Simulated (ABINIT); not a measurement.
Write an ASE script for ABINIT 10.8.3 (patched build) that does the following.

```yaml
Task: single point
Functional: PBE
Potentials_or_basis: JTH PAW PBE v2.0
Cutoff: 626 eV
k_mesh: 5 × 5 × 5
Occupations: fermi-dirac, width 0.05 eV
Spin: no spin polarisation
Fine-grid_cutoff: 1224.51 eV
```

SiO2:

```xyz
9
Lattice="3.9756 2.2953 2.6165 -3.9756 2.2953 2.6165 0.0000 -4.5906 2.6165" Properties=species:S:1:pos:R:3 pbc="T T T"
Si   -0.8574   -1.4851    3.9248
Si   -0.8574    1.4851    3.9248
Si    1.7148    0.0000    3.9248
O    -1.3237    2.2953    2.6165
O     2.6496   -0.0013    2.6165
O    -1.3259   -2.2940    2.6165
O     0.7574    1.3118    3.9248
O     0.7574   -1.3118    3.9248
O    -1.5148    0.0000    3.9248
```

The cell comes from a database or a generator and needn't be the stable form of this composition.

The input as run:

run.py

```python
import json, os
import numpy as np
from ase.units import GPa
from ase.calculators.abinit import Abinit, AbinitProfile
from ase import Atoms

atoms = Atoms(['Si', 'Si', 'Si', 'O', 'O', 'O', 'O', 'O', 'O'],
              cell=[[3.9755720963, 2.29529762, 2.6165425814], [-3.9755720963, 2.29529762, 2.6165425814], [0.0, -4.59059524, 2.6165425814]],
              scaled_positions=[[0.28432908, 0.5, 0.71567092], [0.5, 0.71567092, 0.28432908], [0.71567092, 0.28432908, 0.5], [0.333518335, 0.666481665, 0.0], [0.666481665, 0.0, 0.333518335], [0.0, 0.333518335, 0.666481665], [0.69051177, 0.5, 0.30948823], [0.5, 0.30948823, 0.69051177], [0.30948823, 0.69051177, 0.5]],
              pbc=True)

profile = AbinitProfile(command='mpirun --bind-to none -np 4 abinit', pp_paths=[os.path.abspath('pseudos')])
params = dict(
    pps='pawxml', xc='PBE',
    ecut=625.8619,
    pawecutdg=1224.5124,
    pawxcdev=0,
    pawovlp=30,
    kptopt=1,
    ngkpt=[5, 5, 5],
    nshiftk=1,
    shiftk=[0.0, 0.0, 0.0],
    ixc=11,
    nband=30,
    occopt=3,
    tsmear=0.05,
    nstep=100,
    tolvrs=1e-09,
    prtwf=0,
    prtden=0,
)

atoms.calc = Abinit(profile=profile, directory='run', **params)
energy = atoms.get_potential_energy()
forces = atoms.get_forces()
stress = atoms.get_stress()
print(f'energy {energy:.6f} eV')
print('forces (eV/A)')
print(np.round(forces, 5))
print('stress (GPa, Voigt, tension positive)', np.round(stress / GPa, 4))
json.dump(dict(energy=energy, forces=forces.tolist(), stress=stress.tolist(), cell=atoms.cell.tolist(), frac=atoms.get_scaled_positions(wrap=False).tolist()), open('results.json', 'w'))
```

Potentials or basis: JTH PAW PBE v2.0.

The run is started by

```console
$ python run.py
```

It gave:

```yaml
Pressure: 2.5 GPa
Largest_force: 0.254 eV/Å
Band_gap_on_the_k_mesh: 5.69 eV, indirect (least direct gap 5.71 eV)
```

Caveat: an odd mesh through Γ misses points on the zone boundary, where band edges often lie; the atomic spheres overlap.

Run time: 55 s on 4 threads of Arm Neoverse V1 (shared host), peak memory 0.64 GiB.
